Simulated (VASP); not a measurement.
# Band structure: which k mesh is enough?

VASP 6.6.1, band structure with PBE. Wanted: band energies at the path's corners within 0.02 eV; gap on the path within 0.01 eV.

For each material the setting was tightened step by step while the others stayed fixed. A value counts as enough if it and every tighter one keep the quantity within half of the tolerance of the tightest run.

| Material | Band energies at the path's corners: mesh (spacing, 1/Å) | Gap on the path: mesh (spacing, 1/Å) |
|---|---|---|
| CsSnBr₃ (Pm-3m) | 4 × 4 × 4 (0.27) | 5 × 5 × 5 (0.22) |
| KNbO₃ (Pm-3m) | 5 × 5 × 5 (0.31) | 6 × 6 × 6 (0.26) |
| PbTiO₃ (Pm-3m) | 5 × 5 × 5 (0.32) | 5 × 5 × 5 (0.32) |
| GaN (F-43m) | 6 × 6 × 6 (0.40) | 6 × 6 × 6 (0.40) |
| I (Cmce) | 3 × 3 × 2 (0.52) | 3 × 3 × 2 (0.52) |
| PbTe (Fm-3m) | 3 × 3 × 3 (0.56) | ≤ 2 × 2 × 2 (≥ 0.84) |

A ≤ means that even the loosest run tried was enough; a > means that the value before the tightest run was still off, so the need isn't settled.

The spacing is the largest over the three reciprocal axes, with the factor 2π.

Wall-clock times: PBE relaxation (4 runs, 4 to 5 atoms), 19 to 40 min each; PBE relaxation with spin-orbit coupling (2 runs, 2 atoms), 39 min to 1.7 h each. They ran on one MPI rank of various AMD EPYC and Intel Xeon processors. The times give a sense of scale, and aren't a controlled comparison. The hosts were shared, so the times are rough.
